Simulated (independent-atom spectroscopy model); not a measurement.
## Simulated characterisation of KAs

Density 3.007 g/cm³ (from a DFT-relaxed cell); formula mass 114 g/mol; mass fractions K 34.3 %, As 65.7 %.

**Neutron scattering length density.** Computed from tabulated neutron scattering lengths and cross sections; absorption goes as the wavelength, and magnetic scattering is left out.

Wavelength 6 Å.

| Item | Value |
| --- | --- |
| Scattering length density | 1.63 × 10⁻⁶ Å⁻² |
| Critical q | 0.00905 Å⁻¹ |
| Absorption coefficient | 0.350 cm⁻¹ |
| Incoherent coefficient | 0.00524 cm⁻¹ |
| N × coherent cross section (no crystal structure) | 0.113 cm⁻¹ |
| 1/e length, absorption and incoherent | 28.2 mm |
| X-ray scattering length density at Cu Kα (rₑNΣf₁, Henke) | 23.0 × 10⁻⁶ Å⁻² |

**Ion backscattering.** Simulated ion backscattering from a thin film (Rutherford cross sections with L'Ecuyer screening, mean atomic weights, no energy loss or resonances); ideal resolution, and atoms about as light as the ion give no peak.

Conditions: 2 MeV ⁷Li ions, scattering angle 165°.

| energy (keV) | assignment | relative intensity | kinematic factor | cross section (b/sr) |
| --- | --- | --- | --- | --- |
| 980 | K | 31.8 | 0.4900 | 1.02 |
| 1382 | As | 100.0 | 0.6912 | 3.20 |
